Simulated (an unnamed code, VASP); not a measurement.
Given: the input of a run of VASP 6.6.1 on Ca.

The input INCAR:

```
SYSTEM = Ca
ALGO = Normal
EDIFF = 1E-6
EDIFFG = -0.02
ENCUT = 600
GGA = CA
IBRION = 2
ISIF = 3
ISMEAR = -1
LASPH = .TRUE.
LCHARG = .FALSE.
LREAL = .FALSE.
LWAVE = .FALSE.
NELM = 60
NSW = 40
PREC = Accurate
SIGMA = 0.05
```

The input KPOINTS:

```
k-points
0
G
  8 8 8
  0 0 0
```

The input POSCAR:

```
Ca
1.0
   -2.2400000000      2.2400000000      2.2400000000
    2.2400000000     -2.2400000000      2.2400000000
    2.2400000000      2.2400000000     -2.2400000000
Ca
1
Direct
    0.0000000000      0.0000000000      0.0000000000
```

Potentials or basis: VASP PAW LDA potentials, release 64 (Ca_sv).

Run with:

```bash
$ cat potpaw_LDA.64/Ca_sv/POTCAR > POTCAR
$ mpirun -np 1 vasp_std > vasp.out
```

Q: Set up the same calculation for the unnamed code. Potentials there: unnamed-code PAW.

A: As run (the cutoff follows the program's own potentials):

input.yaml

```yaml
crystal:
  lattice:
    - [-2.24, 2.24, 2.24]
    - [2.24, -2.24, 2.24]
    - [2.24, 2.24, -2.24]
  atoms:
    - { symbol: Ca, position: [0.0, 0.0, 0.0] }
hamiltonian:
  xc: lda
  pseudopotentials: { kind: paw }
kpoints:
  mp_grid: { grid: [8, 8, 8] }
scf:
  occupations: { method: fermi_dirac, width: 0.05 }
output:
  forces: true
  stress: true
  eigenvalues: true
relax:
  f_tol: 0.01
  max_steps: 40
  cell: { stress_tol: 0.05 }
```

Potentials or basis: unnamed-code PAW.

Command:

```bash
$ dft run input.yaml --threads 2 --pin off --max-ram 5632MiB --backend cpu --events-out ev --progress --plain --runs-dir out
```

Both were run:

|  | VASP | unnamed code | unnamed code less VASP |
| --- | --- | --- | --- |
| gap on the k mesh at the Fermi level, each at its own relaxed structure (eV) | none | none | - |
| relaxed volume (Å³/atom) | 37.56 | 37.53 | -0.033 |
| relaxed cell length with the largest relative difference (Å) | 3.654 | 3.653 | -0.0010 |
| energy change over the relaxation (meV/atom) | -64 | -65 | -0.9 |

A gap of «none» marks a metal or a gap that the smearing closes.

Caveats: the volume moved by over 15 %; the plane-wave basis is chosen anew once the cell has moved, so the energies of steps on either side of that aren't comparable (unnamed code); the PAW data sets come from PBE, with cores solved anew for the run's functional, which leaves a small shift of forces and pressure (unnamed code). LDA usually gives volumes a few per cent too small. Zero-point motion and thermal expansion aren't in these numbers.

Time and hardware:

|  | VASP | unnamed code |
| --- | --- | --- |
| wall time | not given | 2.1 s |
| run on | 1 core | 2 threads |
| processor | Intel Xeon 6975P-C (Granite Rapids) | Arm Neoverse V2 |
| launch command | `mpirun -np 1 vasp_std > vasp.out` | `dft run input.yaml --threads 2 --pin off --max-ram 5632MiB --backend cpu --events-out ev --progress --plain --runs-dir out` |

Each run was timed once on a host shared with other jobs, which can slow it. The unnamed code's time covers its whole relaxation, of 6 steps. The unnamed code was a development build.
